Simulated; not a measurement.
# CuPt (R-3m): convergence with k mesh

Aim: find how far k mesh must go before the results for CuPt settle, at r2SCAN. This setting moves, with any that are tied to it; all else stays.

All numbers are computed with an electronic-structure code; they aren't measurements. Logs are shortened: lines on timing, memory, paths and dates and some standing lists are left out, and cuts for length are marked.

**1. Starting point**

Symmetry: R-3m, No. 166, trigonal system. The conventional cell has a = 2.725 Å, b = 2.725 Å, c = 12.733 Å, α = 90.00°, β = 90.00°, γ = 120.00°. Pt (site symmetry -3m) has 6 Cu at 2.64 Å and 6 Pt at 2.72 Å as nearest neighbours. Cu (site symmetry -3m) is surrounded by 6 Pt at 2.64 Å and 6 Cu at 2.72 Å.

The cell comes from a database or a generator and needn't be the stable form of this composition.

**2. With k mesh 4 × 4 × 4**

input.yaml

```yaml
crystal:
  lattice:
    - [1.3622969706, 0.7865225227, 4.24445499]
    - [-1.3622969706, 0.7865225227, 4.24445499]
    - [0.0, -1.5730450454, 4.24445499]
  atoms:
    - { symbol: Pt, position: [0.5, 0.5, 0.5] }
    - { symbol: Cu, position: [0.0, 0.0, 0.0] }
hamiltonian:
  xc: r2scan
  pseudopotentials: { kind: nc, accuracy: standard }
kpoints:
  mp_grid: { grid: [4, 4, 4] }
scf:
  occupations: { method: methfessel_paxton, width: 0.1 }
output:
  forces: true
  stress: true
  eigenvalues: true
```

Potentials or basis: PseudoDojo standard (PBE files).

Started as:

```
$ dft run input.yaml --threads 2 --pin off --max-ram 5632MiB --backend cpu --events-out ev --progress --plain --runs-dir out
```

Standard output:

```text
Warning: hamiltonian.xc reads the kinetic-energy density τ on the library's norm-conserving files, and those of Pt, Cu were made for PBE. This build holds files of Pt, Cu that were made for r²SCAN, which a deck under this functional can read where it names no table (hamiltonian.pseudopotentials.accuracy or source), types no xc_functional and has no exact exchange, max_exx_coeff or level of output.embedding that keeps them out. To compare such runs, type hamiltonian.pseudopotentials: {kind: paw, frozen_core: stored} on both or, where PAW refuses one, {kind: nc, accuracy: standard}
Warning: RAYON_NUM_THREADS=2 ignored (pool sized by the plan → 2); use --threads N
basis.fft_grid_basis auto: the FFT boxes are laid along the combinations [[1, 0, -1], [0, 1, -1], [0, 0, 1]] of the cell's own vectors, 2.725, 2.725 and 4.527 Å long. The dense box has 32×32×54 points. Along the cell's own vectors, as sized, it would have 54×54×54, 2.85 times as many. Of the 12 symmetry operations that the crystal satisfies within crystal.symmetry.tolerance (time reversal apart; of a slab, those that keep its plane) the dense box along the cell's own vectors carries 12, and the one as laid loses 8 of those. basis.fft_grid_basis: typed keeps the cell's own vectors: state it where this run's energies or levels are differenced outside the engine with another run's, or held beside a run that keeps those vectors.
Engine: dft, aarch64-unknown-linux-gnu
Pseudopotentials: kind: nc
Pseudopotential: Pt, nc, valence charge 18, recommended cutoff 1142.878222 eV (normal), Pt.nc.paw (PseudoDojo's, or run here from an input of PseudoDojo's; its table is named by hamiltonian.pseudopotentials.accuracy)
Pseudopotential: Cu, nc, valence charge 19, recommended cutoff 1251.723767 eV (normal), Cu.nc.paw (PseudoDojo's, or run here from an input of PseudoDojo's; its table is named by hamiltonian.pseudopotentials.accuracy)
Functional definition: r2SCAN
  parameter k0 = 0.174
  parameter k1 = 0.065
  parameter a1 = 4.9479
  exchange = r2scan_x(k0 = k0, k1 = k1, a1 = a1)
  correlation = r2scan_c
Crystal: 2 atoms, lattice volume = 27.287 Å³
Basis set: ecut = 1251.723767 eV, 2719 PW (Γ), FFT grids on a1−a3, a2−a3, a3, exchange–correlation on 128×128×216 points (64 copies of the dense FFT grid, shifted against one another)
Bands: 23, of which v1, the nominal top of the filled ones, is band 19 counted from 1 (18 counted from 0)
Symmetry: 12 space group operations
Space group: R-3m (ITA 166), of the structure as read, at distance tolerance 3.0e-5 Å
k-points: 13 of 64
Non-local potential: Pt, projectors of the file, l = 0: 2, l = 1: 2, l = 2: 2, l = 3: 2
Non-local potential: Cu, projectors of the file, l = 0: 2, l = 1: 2, l = 2: 2
Initial density: superposition of atomic densities (chi_scale 0.1, normalization cell, long waves kept (reshape's long-wave potential 0.00 eV rms))
Initial wavefunctions: pseudopotential atomic-orbital guess
Functional: x = r2scan, c = r2scan; τ floored in thin density (d = 2e-4 eV/Å³)
SCF iter   1: F=—  HF=-8787.109593 eV  |F-HF|=—  |Δ(HF+E_count)|=         —  Δρ=1.16e-1  dr2=4.67e0  dr2_τ=2.93e0  ethr=3.10e-3  ⟨swp⟩=5.3  Hψ=1219  notcnv=0
preconditioner: auto → none  [insulator: Δε(μ)=0.274 eV  Ē_g=11.212 eV  σ=0.100 eV  W_gap=1.02  n_scr=14 (ndim 8)  ℏωp=32.6 eV  f_vac=0.000  D(μ)=0.34/eV (n_scr^D=2)  ε∞_Penn≈9.4]
SCF iter   2: F=—  HF=-8788.794725 eV  |F-HF|=—  |Δ(HF+E_count)|=    1.69e0  S|Δr|=    0.00e0  Δρ=2.69e-1  dr2=2.68e1  dr2_τ=6.92e1  ethr=3.10e-3  ⟨swp⟩=3.7  Hψ=707  notcnv=0  defer=6  recentre
SCF iter   3: F=—  HF=-8786.436482 eV  |F-HF|=—  |Δ(HF+E_count)|=    2.36e0  S|Δr|=    0.00e0  Δρ=8.01e-2  dr2=1.90e0  dr2_τ=4.52e0  ethr=3.10e-3  ⟨swp⟩=3.2  Hψ=680  notcnv=0  defer=3
SCF iter   4: F=—  HF=-8786.181780 eV  |F-HF|=—  |Δ(HF+E_count)|=   2.55e-1  S|Δr|=    0.00e0  Δρ=2.62e-2  dr2=9.04e-2  dr2_τ=1.37e-1  ethr=3.10e-3  ⟨swp⟩=2.5  Hψ=464  notcnv=0  defer=3
SCF iter   5: F=—  HF=-8786.168007 eV  |F-HF|=—  |Δ(HF+E_count)|=   1.38e-2  S|Δr|=    0.00e0  Δρ=7.16e-3  dr2=1.10e-2  dr2_τ=2.69e-2  ethr=2.44e-4  ⟨swp⟩=2.2  Hψ=687  notcnv=0  defer=4
SCF iter   6: F=—  HF=-8786.167541 eV  |F-HF|=—  |Δ(HF+E_count)|=   4.67e-4  S|Δr|=    0.00e0  Δρ=3.97e-3  dr2=5.07e-3  dr2_τ=9.28e-3  ethr=2.97e-5  ⟨swp⟩=2.2  Hψ=457  notcnv=0  defer=4
SCF iter   7: F=—  HF=-8786.166859 eV  |F-HF|=—  |Δ(HF+E_count)|=   6.82e-4  S|Δr|=    0.00e0  Δρ=1.33e-3  dr2=5.24e-4  dr2_τ=9.33e-4  ethr=1.37e-5  ⟨swp⟩=1.2  Hψ=297  notcnv=0  defer=4
SCF iter   8: F=—  HF=-8786.166769 eV  |F-HF|=—  |Δ(HF+E_count)|=   9.04e-5  S|Δr|=    0.00e0  Δρ=3.00e-4  dr2=2.19e-5  dr2_τ=3.57e-5  ethr=1.42e-6  ⟨swp⟩=1.4  Hψ=305  notcnv=0  defer=4
SCF iter   9: F=—  HF=-8786.166782 eV  |F-HF|=—  |Δ(HF+E_count)|=   1.32e-5  S|Δr|=    0.00e0  Δρ=1.54e-4  dr2=7.42e-6  dr2_τ=1.40e-5  ethr=5.92e-8  ⟨swp⟩=1.2  Hψ=310  notcnv=0  defer=4
SCF iter  10: F=—  HF=-8786.166780 eV  |F-HF|=—  |Δ(HF+E_count)|=   1.30e-6  S|Δr|=    0.00e0  Δρ=1.31e-5  dr2=2.24e-8  dr2_τ=2.24e-7  ethr=2.70e-10  ⟨swp⟩=6.9  Hψ=1658  notcnv=0
SCF iter  11: F=-8786.166780 eV  HF=-8786.166780 eV  |F-HF|=3.84e-10  |Δ(HF+E_count)|=   3.71e-9  S|Δr|=    0.00e0  Δρ=2.65e-6  dr2=1.05e-9  dr2_τ=2.06e-9  ethr=6.07e-11  ⟨swp⟩=4.0  Hψ=1016  notcnv=0
SCF 1 converged in 11 iterations: F = -8786.166780 eV  dr2 = 1.05e-9
SCF converged after 11 iterations
Stability not checked: this state was not tested for a lower state beside it, because cold or Methfessel-Paxton smearing, or corrected tetrahedra, fill the levels in a way that the test cannot read (fill_not_monotonic; see scf.lower_state_search)
Free energy (F): -8786.166780 eV
Harris-Foulkes:  -8786.166780 eV  (|F-HF|=3.84e-10)
Internal energy: -8786.163197 eV  (E = F + TS)
E sigma→0 (E₀):  -8786.165884 eV
Entropy (-TS):   -0.003584 eV (-1.792 meV/atom)
Fermi energy:    20.299090 eV
Step filling:    the computed levels leave a gap of 0.0148 eV = 0.1 smearing widths at the electron count; against every level under it full and every level over it empty, smearing changes F+E_penalty+E_count by -2.497 meV and its σ→0 estimate by -1.601 meV
--- Per-component energies (eV) ---
  E_band       = -520.189253
  E_kinetic    = 3403.665383
  E_local      = -6327.933447  (includes V_loc(G=0)·N_el)
  E_nonlocal   = -693.264123
  E_hartree    = 2146.626433
  E_xc         = -1358.186647
  E_vxc        = -1285.163524  (∫ρ·V_xc dr)
  E_vtau       = 89.254868  (kinetic-family band-sum trace: ∫τ·v_τ [+ j·A + Jᵃ·Aᵃ] dr)
  E_ewald      = -5957.070796
  E_smearing   = -0.003584  (= −TS)
  E_closure    = -0.000000  (closes the sum)
  Σ components = -8786.166780   (vs F -8786.166780, Δ=0.00e0)
--- Forces (eV/Å), atoms counted from 1 ---
  atom   1  Pt     0.00000000    -0.00000000     0.00000000
  atom   2  Cu    -0.00000000     0.00000000    -0.00000000
  max |Σ_I F_I| component: 5.89e-29 eV/Å
--- Stress (GPa, compression-positive) ---
       -8.408814      -0.000000       0.000000
       -0.000000      -8.408814      -0.000000
        0.000000      -0.000000       4.472390
  P = ⅓ Tr σ = -4.1151 GPa (-41.151 kbar)
--- Band table (eV; the first three rows and the last of 13) ---
  k-point 0: bands = ["-96.8837", "-81.0962", "-52.1811", "-52.1395", "-52.1395", "-34.1459", "-34.1459", "-34.0411", "9.9823", "13.6042", "16.0857", "16.0857", "17.2191", "17.2191", "17.4638", "18.2912", "18.2912", "19.6194", "19.6194", "20.0734", "26.1801", "36.0963", "39.3806"]
  k-point 1: bands = ["-96.8820", "-81.0804", "-52.1787", "-52.1582", "-52.1443", "-34.3810", "-34.2036", "-34.0110", "12.0667", "14.5663", "15.7237", "15.9271", "17.3136", "17.3161", "17.5958", "17.7043", "18.2076", "18.6357", "19.0953", "23.9843", "27.4959", "31.2871", "36.1446"]
  k-point 2: bands = ["-96.8803", "-81.0646", "-52.1770", "-52.1763", "-52.1491", "-34.6105", "-34.2607", "-33.9808", "13.1665", "14.6023", "16.2995", "16.5084", "16.8331", "17.4437", "17.9329", "17.9758", "18.6915", "20.3140", "21.0816", "23.5315", "26.7881", "29.1376", "32.5303"]
  k-point 12: bands = ["-96.8837", "-81.0962", "-52.1807", "-52.1395", "-52.1395", "-34.1460", "-34.1460", "-34.0438", "11.2594", "13.5969", "16.0868", "16.3055", "16.3055", "17.3183", "17.6732", "17.6732", "18.1971", "18.1971", "18.8099", "18.8099", "33.1036", "36.5449", "36.5497"]
```

It took 4.3 s on 2 threads of Arm Neoverse V2, shared host; peak memory 0.45 GiB.

What came out:

```yaml
Free_energy: -8786.1668 eV
Pressure: -4.1 GPa
Band_gap_on_the_k_mesh: none (metal or under the smearing width)
```

**3. With k mesh 5 × 5 × 5**

input.yaml, as its differences from that of step 2:

```diff
@@ -12,3 +12,3 @@
 kpoints:
-  mp_grid: { grid: [4, 4, 4] }
+  mp_grid: { grid: [5, 5, 5] }
 scf:
```

Potentials or basis: PseudoDojo standard (PBE files).

Started as:

```
$ dft run input.yaml --threads 2 --pin off --max-ram 5632MiB --backend cpu --events-out ev --progress --plain --runs-dir out
```

It took 5.3 s on 2 threads of Arm Neoverse V2, shared host; peak memory 0.47 GiB.

What came out:

| Quantity | Value |
| --- | --- |
| Free energy | -8785.8210 eV |
| Pressure | -0.6 GPa |
| Band gap on the k mesh | none (metal or under the smearing width) |

**4. With k mesh 7 × 7 × 7**

input.yaml, as its differences from that of step 3:

```diff
@@ -12,3 +12,3 @@
 kpoints:
-  mp_grid: { grid: [5, 5, 5] }
+  mp_grid: { grid: [7, 7, 7] }
 scf:
```

Started as:

```
$ dft run input.yaml --threads 2 --pin off --max-ram 5632MiB --backend cpu --events-out ev --progress --plain --runs-dir out
```

Wall time 12 s (2 threads of Arm Neoverse V2, shared host); peak memory 0.51 GiB.

What came out:

```yaml
Free_energy: -8786.0056 eV
Pressure: -1.9 GPa
Band_gap_on_the_k_mesh: none (metal or under the smearing width)
```

**5. With k mesh 8 × 8 × 8**

input.yaml, as its differences from that of step 4:

```diff
@@ -12,3 +12,3 @@
 kpoints:
-  mp_grid: { grid: [7, 7, 7] }
+  mp_grid: { grid: [8, 8, 8] }
 scf:
```

Started as:

```
$ dft run input.yaml --threads 2 --pin off --max-ram 5632MiB --backend cpu --events-out ev --progress --plain --runs-dir out
```

Wall time 13 s (2 threads of Arm Neoverse V2, shared host); peak memory 0.55 GiB.

What came out:

```yaml
Free_energy: -8786.0365 eV
Pressure: -1.9 GPa
Band_gap_on_the_k_mesh: none (metal or under the smearing width)
```

**6. With k mesh 10 × 10 × 10**

input.yaml, as its differences from that of step 5:

```diff
@@ -12,3 +12,3 @@
 kpoints:
-  mp_grid: { grid: [8, 8, 8] }
+  mp_grid: { grid: [10, 10, 10] }
 scf:
```

Potentials or basis: PseudoDojo standard (PBE files).

Started as:

```
$ dft run input.yaml --threads 2 --pin off --max-ram 5632MiB --backend cpu --events-out ev --progress --plain --runs-dir out
```

It took 23 s on 2 threads of Arm Neoverse V2, shared host; peak memory 0.61 GiB.

It converged, with:

```yaml
Free_energy: -8786.0441 eV
Pressure: -2.2 GPa
Band_gap_on_the_k_mesh: none (metal or under the smearing width)
```

**7. With k mesh 13 × 13 × 13**

input.yaml, as its differences from that of step 6:

```diff
@@ -12,3 +12,3 @@
 kpoints:
-  mp_grid: { grid: [10, 10, 10] }
+  mp_grid: { grid: [13, 13, 13] }
 scf:
```

Started as:

```
$ dft run input.yaml --threads 2 --pin off --max-ram 5632MiB --backend cpu --events-out ev --progress --plain --runs-dir out
```

Wall time 42 s (2 threads of Arm Neoverse V2, shared host); peak memory 0.79 GiB.

Results (log left out):

```
Free energy            : -8786.0529 eV
Pressure               : -2.1 GPa
Band gap on the k mesh : none (metal or under the smearing width)
```

**8. With k mesh 16 × 16 × 16**

input.yaml, as its differences from that of step 7:

```diff
@@ -12,3 +12,3 @@
 kpoints:
-  mp_grid: { grid: [13, 13, 13] }
+  mp_grid: { grid: [16, 16, 16] }
 scf:
```

Started as:

```
$ dft run input.yaml --threads 2 --pin off --max-ram 5632MiB --backend cpu --events-out ev --progress --plain --runs-dir out
```

Wall time 75 s (2 threads of Arm Neoverse V2, shared host); peak memory 1.1 GiB.

The run converged. Its results:

- Free energy: -8786.0615 eV
- Pressure: -2.1 GPa
- Band gap on the k mesh: none (metal or under the smearing width)

**9. With k mesh 19 × 19 × 19**

input.yaml, as its differences from that of step 8:

```diff
@@ -12,3 +12,3 @@
 kpoints:
-  mp_grid: { grid: [16, 16, 16] }
+  mp_grid: { grid: [19, 19, 19] }
 scf:
```

Potentials or basis: PseudoDojo standard (PBE files).

Started as:

```
$ dft run input.yaml --threads 2 --pin off --max-ram 5632MiB --backend cpu --events-out ev --progress --plain --runs-dir out
```

Wall time 2 min (2 threads of Arm Neoverse V2, shared host); peak memory 1.4 GiB.

The run converged. Its results:

| Property | Result |
| --- | --- |
| Free energy | -8786.0683 eV |
| Pressure | -2.2 GPa |
| Band gap on the k mesh | none (metal or under the smearing width) |

**10. Summary**

```
      k mesh  energy less the tightest run, at zero smearing (meV/atom)  pressure (GPa)  SCF cycles  CPU time (s)  peak memory (GiB)
   4 × 4 × 4                                                     -48.70           -4.12          11           8.5               0.45
   5 × 5 × 5                                                     124.13           -0.59          11            10               0.47
   7 × 7 × 7                                                      32.12           -1.95          12            23               0.51
   8 × 8 × 8                                                      16.06           -1.94           9            25               0.55
10 × 10 × 10                                                      12.20           -2.16          10            45               0.61
13 × 13 × 13                                                       7.88           -2.08           9            83               0.79
16 × 16 × 16                                                       3.57           -2.14           9           150                1.1
19 × 19 × 19                                                       0.00           -2.23           9           240                1.4
```

Against the tightest run, the pressure stays within 0.1 GPa from 16 × 16 × 16 on. Not settled before the last step: the energy (to 1 meV/atom). Meshes of other sizes hit other points, so gaps and Fermi surfaces needn't settle smoothly. The tightest run that finished is the yardstick and may itself not be fully converged.

Caveats: the meta-GGA runs on potentials made for a GGA; the potentials were made for another functional, which shifts forces and pressure.
